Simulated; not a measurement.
A plane-wave DFT run (scalar-relativistic PAW potentials unless the input names others): input and command.

```yaml
crystal:
  lattice:
    - [3.2024995638, 0.0, 0.0]
    - [0.0, 3.2024995638, 0.0]
    - [0.0, 0.0, 26.0448902232]
  atoms:
    - { symbol: Si, position: [0.0, 0.0, 0.3263596017] }
    - { symbol: W, position: [0.5, 0.5, 0.376024314] }
    - { symbol: Si, position: [0.0, 0.0, 0.4256890264] }
    - { symbol: Si, position: [0.5000194103, 0.500169576, 0.4740991381] }
    - { symbol: W, position: [0.0001136111, 0.0002110629, 0.5236194221] }
    - { symbol: Si, position: [0.5002563922, 0.500302171, 0.5715969307] }
    - { symbol: F, position: [0.3617220515, 0.4936369831, 0.6999016556] }
    - { symbol: H, position: [0.1580631661, 0.2823867662, 0.6983702539] }
basis:
  ecutwfc: 420
kpoints:
  mp_grid: { grid: [9, 9, 1] }
hamiltonian:
  xc: pbesol
scf:
  occupations: { method: tetrahedron_uncorrected }
output:
  forces: true
  eigenvalues: true
efield:
  axis: 3
  dipole_correction: true
  ramp_width: 0.04
```

```bash
dft run input.yaml --threads 2 --pin off --max-ram 5120MiB --backend cpu --events-out ev --progress --plain --runs-dir out
```

Abridged log:
```
Pseudopotentials: kind: paw
Pseudopotential: Si, paw, valence charge 4, recommended cutoff 420 eV (normal)
Pseudopotential: W, paw, valence charge 14, recommended cutoff 420 eV (normal)
Pseudopotential: F, paw, valence charge 7, recommended cutoff 420 eV (normal)
Pseudopotential: H, paw, valence charge 1, recommended cutoff 420 eV (normal)
Functional definition: PBEsol
Crystal: 8 atoms, lattice volume = 267.116 Å³
Basis set: ecut = 420 eV, 5231 PW (Γ), exchange–correlation on 48×48×360 points (8 copies of the dense FFT grid, shifted against one another)
Bands: 34, of which v1, the nominal top of the filled ones, is band 26 counted from 1 (25 counted from 0)
Symmetry: 1 space group operations
Space group: P1 (ITA 1), of the structure as read, at distance tolerance 6.4e-5 Å
k-points: 41 of 81 (time reversal used)
Initial density: superposition of atomic densities (neutral atoms: chi_scale 0, normalization atom), corrected by the library's trained network
Initial wavefunctions: pseudopotential atomic-orbital guess
Functional: x = pbesol(κ = 0.804, μ = 0.12345679), c = pbesol(β = 0.046)
SCF iter   1: F=—  HF=-23814.538857 eV  |F-HF|=—  |Δ(HF+E_count)|=         —  Δρ=6.47e-3  dr2=1.21e0  ethr=1.77e-3  p=-0.023 e·Å  D=-1.58e-2 V/Å  ΔV_dip=0.41 eV  dr2_dipole=1.57e-1  V_vac-E_F(+/−)=5.66/5.24 eV  ⟨swp⟩=11.2  Hψ=8962  notcnv=0
efield: sawtooth ramp at fractional position 0.9931 (placed from the atoms, in the widest stretch of the axis that holds none; the zero of the levels goes with the place), width 0.0400; the density the first Hamiltonian is built on has a dipole p = -0.023 e·Å; the dipole correction subtracts the counter field D = -1.58e-2 V/Å, which shifts the + side's vacuum level by +0.41 eV against the − side's; the planar-averaged density in the ramp window peaks in size at 2.3e-5 e/Å³
SCF iter   2: F=—  HF=-23814.492090 eV  |F-HF|=—  |Δ(HF+E_count)|=   4.68e-2  Δρ=2.48e-3  dr2=1.29e-1  ethr=1.77e-3  p=-0.024 e·Å  D=-1.59e-2 V/Å  ΔV_dip=0.42 eV  dr2_dipole=1.04e-2  V_vac-E_F(+/−)=5.61/5.19 eV  ⟨swp⟩=1.0  Hψ=1724  notcnv=0  defer=30  κ⁻¹=1.0e0(r=1)
SCF iter   3: F=—  HF=-23814.916642 eV  |F-HF|=—  |Δ(HF+E_count)|=   4.25e-1  Δρ=1.52e-2  dr2=1.77e1  ethr=2.49e-4  p=0.060 e·Å  D=4.05e-2 V/Å  ΔV_dip=-1.05 eV  dr2_dipole=6.07e0  V_vac-E_F(+/−)=3.70/4.76 eV  ⟨swp⟩=6.2  Hψ=3874  notcnv=0  defer=82  κ⁻¹=2.6e-2(r=2)
SCF iter   4: F=—  HF=-23814.482379 eV  |F-HF|=—  |Δ(HF+E_count)|=   4.34e-1  Δρ=2.74e-3  dr2=4.20e-1  ethr=2.49e-4  p=-0.005 e·Å  D=-3.06e-3 V/Å  ΔV_dip=0.08 eV  dr2_dipole=1.57e-1  V_vac-E_F(+/−)=4.76/4.68 eV  ⟨swp⟩=4.2  Hψ=2732  notcnv=0  defer=92  κ⁻¹=1.1e-3(r=3)
SCF iter   5: F=—  HF=-23814.471526 eV  |F-HF|=—  |Δ(HF+E_count)|=   1.09e-2  Δρ=1.38e-3  dr2=1.94e-2  ethr=2.49e-4  p=0.009 e·Å  D=6.21e-3 V/Å  ΔV_dip=-0.16 eV  dr2_dipole=3.35e-3  V_vac-E_F(+/−)=4.57/4.73 eV  ⟨swp⟩=2.7  Hψ=2078  notcnv=0  defer=83  κ⁻¹=2.0e-4(r=4)
SCF iter   6: F=—  HF=-23814.469878 eV  |F-HF|=—  |Δ(HF+E_count)|=   1.65e-3  Δρ=8.54e-4  dr2=6.98e-3  ethr=3.72e-5  p=0.003 e·Å  D=2.13e-3 V/Å  ΔV_dip=-0.06 eV  dr2_dipole=5.93e-4  V_vac-E_F(+/−)=4.54/4.60 eV  ⟨swp⟩=2.9  Hψ=2206  notcnv=0  defer=83  κ⁻¹=1.3e-4(r=5)
SCF iter   7: F=—  HF=-23814.469173 eV  |F-HF|=—  |Δ(HF+E_count)|=   7.05e-4  Δρ=4.11e-4  dr2=1.03e-3  ethr=1.34e-5  p=0.008 e·Å  D=5.44e-3 V/Å  ΔV_dip=-0.14 eV  dr2_dipole=2.48e-5  V_vac-E_F(+/−)=4.48/4.63 eV  ⟨swp⟩=2.8  Hψ=2047  notcnv=0  defer=83  κ⁻¹=1.2e-5(r=6)
SCF iter   8: F=—  HF=-23814.469118 eV  |F-HF|=—  |Δ(HF+E_count)|=   5.47e-5  Δρ=1.06e-4  dr2=2.46e-5  ethr=1.99e-6  p=0.007 e·Å  D=4.84e-3 V/Å  ΔV_dip=-0.13 eV  dr2_dipole=2.87e-6  V_vac-E_F(+/−)=4.46/4.59 eV  ⟨swp⟩=2.7  Hψ=2152  notcnv=0  defer=83  κ⁻¹=1.5e-6(r=7)
SCF iter   9: F=—  HF=-23814.469174 eV  |F-HF|=—  |Δ(HF+E_count)|=   5.63e-5  Δρ=4.39e-5  dr2=3.11e-6  ethr=4.73e-8  p=0.007 e·Å  D=4.58e-3 V/Å  ΔV_dip=-0.12 eV  dr2_dipole=1.26e-9  V_vac-E_F(+/−)=4.46/4.58 eV  ⟨swp⟩=3.3  Hψ=2549  notcnv=0  defer=83  κ⁻¹=1.9e-7(r=8)
SCF iter  10: F=—  HF=-23814.469178 eV  |F-HF|=—  |Δ(HF+E_count)|=   3.68e-6  Δρ=1.28e-5  dr2=5.52e-7  ethr=5.99e-9  p=0.007 e·Å  D=4.49e-3 V/Å  ΔV_dip=-0.12 eV  dr2_dipole=7.45e-8  V_vac-E_F(+/−)=4.46/4.58 eV  ⟨swp⟩=3.5  Hψ=2488  notcnv=0  defer=83  κ⁻¹=2.5e-8(r=8)
SCF iter  11: F=-23814.469179 eV  HF=-23814.469179 eV  |F-HF|=2.43e-8  |Δ(HF+E_count)|=   4.45e-7  Δρ=4.05e-6  dr2=3.81e-8  ethr=1.92e-10  p=0.007 e·Å  D=4.49e-3 V/Å  ΔV_dip=-0.12 eV  dr2_dipole=6.25e-9  V_vac-E_F(+/−)=4.46/4.58 eV  ⟨swp⟩=10.2  Hψ=7637  notcnv=0
SCF 1 converged in 11 iterations: F = -23814.469179 eV  dr2 = 3.81e-8
SCF converged after 11 iterations
Stability not checked: this state was not tested for a lower state beside it, because the mixer in use, unlike msr1, does not test its closes by its own steps (another_mixer; see scf.mixing.algorithm and scf.lower_state_search)
Free energy (F): -23814.469179 eV
Harris-Foulkes:  -23814.469179 eV  (|F-HF|=2.43e-8)
Internal energy: -23814.468769 eV  (E = F + TS)
E sigma→0 (E₀):  -23814.469179 eV
Entropy (-TS):   -0.000410 eV (-0.051 meV/atom)
Fermi energy:    2.306780 eV
Dipole field:    D = 0.004582 V/Å  (p = 0.006763 e·Å, saw-weighted, corrected)
Work function:   Φ+ = 4.4632 eV   Φ− = 4.5824 eV
Levels:          The Fermi level and band energies are counted from a zero that moves with the ramp; work functions are not
--- Forces (eV/Å), atoms counted from 1 ---
  atom   1  Si    -0.00033204     0.00037290     0.32578227
  atom   2  W      0.00203903    -0.00057052    -0.01508084
  atom   3  Si     0.00131888     0.00113806    -0.30440871
  atom   4  Si    -0.00068936     0.00117997     0.01106392
  atom   5  W      0.00042083     0.00084650     0.06119217
  atom   6  Si    -0.00003642    -0.00084387    -0.07732485
  atom   7  F     -0.01950017    -0.02099358    -0.00114614
  atom   8  H      0.01681019     0.01889836    -0.00017612
```

Apart from outputs, empty bands and the relaxation, which only the reference makes, the input differs from a reference run on usual settings in scf.occupations.width: 0.1 → not typed; scf.occupations.method: "gaussian" → "tetrahedron_uncorrected". The reference, at the same geometry, ended its own course with largest force 0.228 eV/Å (on an atom or along a direction that it held fixed), no gap on the mesh. This run converged in 11 SCF iterations with an energy at zero smearing 3.53 meV/atom above the reference's, largest force 0.326 eV/Å, no gap on the mesh.

The run took 19 s on 2 threads of Arm Neoverse V2, on a shared host, peak memory 0.6 GiB.